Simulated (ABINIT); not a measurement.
# NbC (Niobocarbide) (Fm-3m) in ABINIT: further runs

The runs below take NbC (Niobocarbide) through equation of state, band structure, with RPBE, BP86+D3, BP86, PBEsol.

Everything below comes from runs of ABINIT 10.8.3 (patched build). Logs are shortened: lines on timing, memory, paths and dates and some standing lists are left out, and cuts for length are marked. The log counts tension as positive stress, the text compression.

### 1 Starting point

It takes space group Fm-3m (No. 225, cubic). The conventional cell has a = 4.469 Å, b = 4.469 Å, c = 4.469 Å, α = 90.00°, β = 90.00°, γ = 90.00°. Around Nb (site symmetry m-3m) lie 6 C at 2.23 Å. C (site symmetry m-3m) is surrounded by 6 Nb at 2.23 Å.

### 2 Equation of state, RPBE

Contents of run.abi:

```
# Datasets: one volume each
ndtset 7
getwfk -1
scalecart1 3*0.9795861087
scalecart2 3*0.9864848297
scalecart3 3*0.9932883884
scalecart4 3*1.0000000000
scalecart5 3*1.0066227096
scalecart6 3*1.0131594038
scalecart7 3*1.0196128224

# Pseudopotentials
pp_dirpath "./"
pseudos "Nb.GGA_PBE-JTH.xml, C.GGA_PBE-JTH.xml"

# Structure
acell 3*1.0 Angstrom
rprim
     0.0000000000     2.2345500000     2.2345500000
     2.2345500000     0.0000000000     2.2345500000
     2.2345500000     2.2345500000     0.0000000000
ntypat 2
znucl 41 6
natom 2
typat 1 2
xred
     0.0000000000     0.0000000000     0.0000000000
     0.5000000000     0.5000000000     0.5000000000

# Plane-wave basis
ecut 544.227725 eV
pawecutdg 40.0

# k points
kptopt 1
ngkpt 10 10 10
nshiftk 1
shiftk 0.0 0.0 0.0

# Exchange and correlation
ixc 15

# Bands and occupations
nband 13
occopt 3
tsmear 0.05 eV

# SCF cycle
nstep 100
tolvrs 1.0e-9

# Output
iomode 3
prtwf 1
prtden 0
prteig 0
prtebands 0
```

Potentials or basis: JTH PAW PBE v2.0.

Launch:

```bash
> abinit run.abi > log 2>&1
```

run.abo:

```text
.Version 10.8.3 of ABINIT
 DATASET    1 : space group Fm -3 m (#225); Bravais cF (face-center cubic)
================================================================================
 Values of the parameters that define the memory need for DATASET  1.
     intxc =       0    ionmov =       0      iscf =      17    lmnmax =      18
     lnmax =       6     mgfft =      24  mpssoang =       3    mqgrid =    3001
     natom =       2  nloc_mem =       2    nspden =       1   nspinor =       1
    nsppol =       1      nsym =      48    n1xccc =       1    ntypat =       2
    occopt =       3   xclevel =       2
       mpw =         614          nfft =       13824          nkpt =          47
 PAW method is used; the additional fine FFT grid is defined by:
   mgfftf=        36    nfftf =     46656
================================================================================
================================================================================
[... 71 lines left out ...]
 DATASET    7 : space group Fm -3 m (#225); Bravais cF (face-center cubic)
================================================================================
 Values of the parameters that define the memory need for DATASET  7.
     intxc =       0    ionmov =       0      iscf =      17    lmnmax =      18
     lnmax =       6     mgfft =      27  mpssoang =       3    mqgrid =    3001
     natom =       2  nloc_mem =       2    nspden =       1   nspinor =       1
    nsppol =       1      nsym =      48    n1xccc =       1    ntypat =       2
    occopt =       3   xclevel =       2
       mpw =         692          nfft =       19683          nkpt =          47
 PAW method is used; the additional fine FFT grid is defined by:
   mgfftf=        36    nfftf =     46656
================================================================================
================================================================================

--------------------------------------------------------------------------------
------------- Echo of variables that govern the present computation ------------
--------------------------------------------------------------------------------
 -outvars: echo values of preprocessed input variables --------
            acell      1.8897261259E+00  1.8897261259E+00  1.8897261259E+00 Bohr
              amu      9.29063800E+01  1.20110000E+01
             ecut      2.00000000E+01 Hartree
           getwfk          -1
              ixc          15
           jdtset        1    2    3    4    5    6    7
         kptrlatt       10    0    0      0   10    0      0    0   10
          kptrlen1     5.84987465E+01
          kptrlen2     5.89107230E+01
          kptrlen3     5.93170167E+01
          kptrlen4     5.97178195E+01
          kptrlen5     6.01133133E+01
          kptrlen6     6.05036704E+01
          kptrlen7     6.08890545E+01
            natom           2
            nband          13
           ndtset           7
            ngfft1         24      24      24
            ngfft2         24      24      24
            ngfft3         24      24      24
            ngfft4         27      27      27
            ngfft5         27      27      27
            ngfft6         27      27      27
            ngfft7         27      27      27
          ngfftdg          36      36      36
             nkpt          47
            nstep         100
             nsym          48
           ntypat           2
           occopt           3
        pawecutdg      4.00000000E+01 Hartree
         pawxcdev           0
           prtden           0
        prtebands           0
           prteig           0
            rprim1     0.0000000000E+00  2.1889341392E+00  2.1889341392E+00
                       2.1889341392E+00  0.0000000000E+00  2.1889341392E+00
                       2.1889341392E+00  2.1889341392E+00  0.0000000000E+00
            rprim2     0.0000000000E+00  2.2043496762E+00  2.2043496762E+00
                       2.2043496762E+00  0.0000000000E+00  2.2043496762E+00
                       2.2043496762E+00  2.2043496762E+00  0.0000000000E+00
            rprim3     0.0000000000E+00  2.2195525683E+00  2.2195525683E+00
                       2.2195525683E+00  0.0000000000E+00  2.2195525683E+00
                       2.2195525683E+00  2.2195525683E+00  0.0000000000E+00
            rprim4     0.0000000000E+00  2.2345500000E+00  2.2345500000E+00
                       2.2345500000E+00  0.0000000000E+00  2.2345500000E+00
                       2.2345500000E+00  2.2345500000E+00  0.0000000000E+00
            rprim5     0.0000000000E+00  2.2493487757E+00  2.2493487757E+00
                       2.2493487757E+00  0.0000000000E+00  2.2493487757E+00
                       2.2493487757E+00  2.2493487757E+00  0.0000000000E+00
            rprim6     0.0000000000E+00  2.2639553458E+00  2.2639553458E+00
                       2.2639553458E+00  0.0000000000E+00  2.2639553458E+00
                       2.2639553458E+00  2.2639553458E+00  0.0000000000E+00
            rprim7     0.0000000000E+00  2.2783758323E+00  2.2783758323E+00
                       2.2783758323E+00  0.0000000000E+00  2.2783758323E+00
                       2.2783758323E+00  2.2783758323E+00  0.0000000000E+00
          spgroup         225
           tolvrs      1.00000000E-09
           tsmear      1.83746611E-03 Hartree
            typat      1  2
           useylm           1
           xangst1     0.0000000000E+00  0.0000000000E+00  0.0000000000E+00
                       2.1889341392E+00  2.1889341392E+00  2.1889341392E+00
           xangst2     0.0000000000E+00  0.0000000000E+00  0.0000000000E+00
                       2.2043496762E+00  2.2043496762E+00  2.2043496762E+00
           xangst3     0.0000000000E+00  0.0000000000E+00  0.0000000000E+00
                       2.2195525683E+00  2.2195525683E+00  2.2195525683E+00
           xangst4     0.0000000000E+00  0.0000000000E+00  0.0000000000E+00
                       2.2345500000E+00  2.2345500000E+00  2.2345500000E+00
           xangst5     0.0000000000E+00  0.0000000000E+00  0.0000000000E+00
                       2.2493487757E+00  2.2493487757E+00  2.2493487757E+00
           xangst6     0.0000000000E+00  0.0000000000E+00  0.0000000000E+00
                       2.2639553458E+00  2.2639553458E+00  2.2639553458E+00
           xangst7     0.0000000000E+00  0.0000000000E+00  0.0000000000E+00
                       2.2783758323E+00  2.2783758323E+00  2.2783758323E+00
            xcart1     0.0000000000E+00  0.0000000000E+00  0.0000000000E+00
                       4.1364860307E+00  4.1364860307E+00  4.1364860307E+00
            xcart2     0.0000000000E+00  0.0000000000E+00  0.0000000000E+00
                       4.1656171738E+00  4.1656171738E+00  4.1656171738E+00
            xcart3     0.0000000000E+00  0.0000000000E+00  0.0000000000E+00
                       4.1943464761E+00  4.1943464761E+00  4.1943464761E+00
            xcart4     0.0000000000E+00  0.0000000000E+00  0.0000000000E+00
                       4.2226875146E+00  4.2226875146E+00  4.2226875146E+00
            xcart5     0.0000000000E+00  0.0000000000E+00  0.0000000000E+00
                       4.2506531478E+00  4.2506531478E+00  4.2506531478E+00
            xcart6     0.0000000000E+00  0.0000000000E+00  0.0000000000E+00
                       4.2782555648E+00  4.2782555648E+00  4.2782555648E+00
            xcart7     0.0000000000E+00  0.0000000000E+00  0.0000000000E+00
                       4.3055063349E+00  4.3055063349E+00  4.3055063349E+00
             xred      0.0000000000E+00  0.0000000000E+00  0.0000000000E+00
                       5.0000000000E-01  5.0000000000E-01  5.0000000000E-01
            znucl       41.00000    6.00000

================================================================================

 chkinp: Checking input parameters for consistency, jdtset=   1.

 chkinp: Checking input parameters for consistency, jdtset=   2.
[... 40 lines left out ...]
 getcut: wavevector=  0.0000  0.0000  0.0000  ngfft=  36  36  36
         ecut(hartree)=     40.000   => boxcut(ratio)=   2.16153

--- Pseudopotential description ------------------------------------------------
- pspini: atom type   1  psp file is ./Nb.GGA_PBE-JTH.xml
 Pseudopotential format is: paw10
 basis_size (lnmax)=  6 (lmn_size= 18), orbitals=   0   0   1   1   2   2
 Spheres core radius: rc_sph= 2.22094190
 Shapefunction is BESSEL type: shapef(r,l)=aa(1,l)*jl(q(1,l)*r)+aa(2,l)*jl(q(2,l)*r)
 Radius for shape functions =  1.90969629
 Compensation charge density is not taken into account in XC energy/potential

- pspini: atom type   2  psp file is ./C.GGA_PBE-JTH.xml
 Pseudopotential format is: paw10
 basis_size (lnmax)=  4 (lmn_size=  8), orbitals=   0   0   1   1
 Spheres core radius: rc_sph= 1.50736703
 Shapefunction is SIN type: shapef(r)=[sin(pi*r/rshp)/(pi*r/rshp)]**2
 Radius for shape functions =  1.30052589
 Compensation charge density is not taken into account in XC energy/potential

   3.40575886E+02                                ecore*ucvol(ha*bohr**3)
--------------------------------------------------------------------------------

[... 1248 lines left out ...]
-Cartesian components of stress tensor (GPa)         [Pressure= -1.0129E+01 GPa]
- sigma(1 1)=  1.01292579E+01  sigma(3 2)=  0.00000000E+00
- sigma(2 2)=  1.01292579E+01  sigma(3 1)=  0.00000000E+00
- sigma(3 3)=  1.01292579E+01  sigma(2 1)=  0.00000000E+00

== END DATASET(S) ==============================================================
================================================================================

 -outvars: echo values of variables after computation  --------
            acell      1.8897261259E+00  1.8897261259E+00  1.8897261259E+00 Bohr
           etotal1    -6.3221132845E+01
           etotal2    -6.3223665942E+01
           etotal3    -6.3225403514E+01
           etotal4    -6.3226411376E+01
           etotal5    -6.3226792447E+01
           etotal6    -6.3226574938E+01
           etotal7    -6.3225834893E+01
            fcart1    -0.0000000000E+00 -0.0000000000E+00 -0.0000000000E+00
                      -0.0000000000E+00 -0.0000000000E+00 -0.0000000000E+00
            fcart2    -0.0000000000E+00 -0.0000000000E+00 -0.0000000000E+00
                      -0.0000000000E+00 -0.0000000000E+00 -0.0000000000E+00
            fcart3    -0.0000000000E+00 -0.0000000000E+00 -0.0000000000E+00
                      -0.0000000000E+00 -0.0000000000E+00 -0.0000000000E+00
            fcart4    -0.0000000000E+00 -0.0000000000E+00 -0.0000000000E+00
                      -0.0000000000E+00 -0.0000000000E+00 -0.0000000000E+00
            fcart5    -0.0000000000E+00 -0.0000000000E+00 -0.0000000000E+00
                      -0.0000000000E+00 -0.0000000000E+00 -0.0000000000E+00
[... 38 lines left out ...]
                       0.0000000000E+00  0.0000000000E+00  0.0000000000E+00
           xangst1     0.0000000000E+00  0.0000000000E+00  0.0000000000E+00
                       2.1889341392E+00  2.1889341392E+00  2.1889341392E+00
           xangst2     0.0000000000E+00  0.0000000000E+00  0.0000000000E+00
                       2.2043496762E+00  2.2043496762E+00  2.2043496762E+00
           xangst3     0.0000000000E+00  0.0000000000E+00  0.0000000000E+00
                       2.2195525683E+00  2.2195525683E+00  2.2195525683E+00
           xangst4     0.0000000000E+00  0.0000000000E+00  0.0000000000E+00
                       2.2345500000E+00  2.2345500000E+00  2.2345500000E+00
           xangst5     0.0000000000E+00  0.0000000000E+00  0.0000000000E+00
                       2.2493487757E+00  2.2493487757E+00  2.2493487757E+00
           xangst6     0.0000000000E+00  0.0000000000E+00  0.0000000000E+00
                       2.2639553458E+00  2.2639553458E+00  2.2639553458E+00
           xangst7     0.0000000000E+00  0.0000000000E+00  0.0000000000E+00
                       2.2783758323E+00  2.2783758323E+00  2.2783758323E+00
             xred      0.0000000000E+00  0.0000000000E+00  0.0000000000E+00
                       5.0000000000E-01  5.0000000000E-01  5.0000000000E-01
 Calculation completed.
```

Run time: 74 s. Hardware: 1 thread of Arm Neoverse V2, shared host; peak memory 0.14 GiB.

What came out:

| Quantity | Value |
| --- | --- |
| Equilibrium volume | 11.41 Å³/atom |
| Bulk modulus | 288 GPa |
| Pressure derivative of the bulk modulus | 4.3 |

Energy against volume, from the lowest point:
```tsv
volume (Å³/atom)	energy (meV/atom)
10.488	77.00
10.711	42.54
10.934	18.90
11.158	5.18
11.381	0.00
11.604	2.96
11.827	13.03
```

Caveat: pressures at fixed basis lie under the slope of the energies; the PAW data sets were made with another functional, which shifts forces and pressure a little. Zero-point motion and thermal expansion aren't in these numbers.

[end of part 1 of 2]
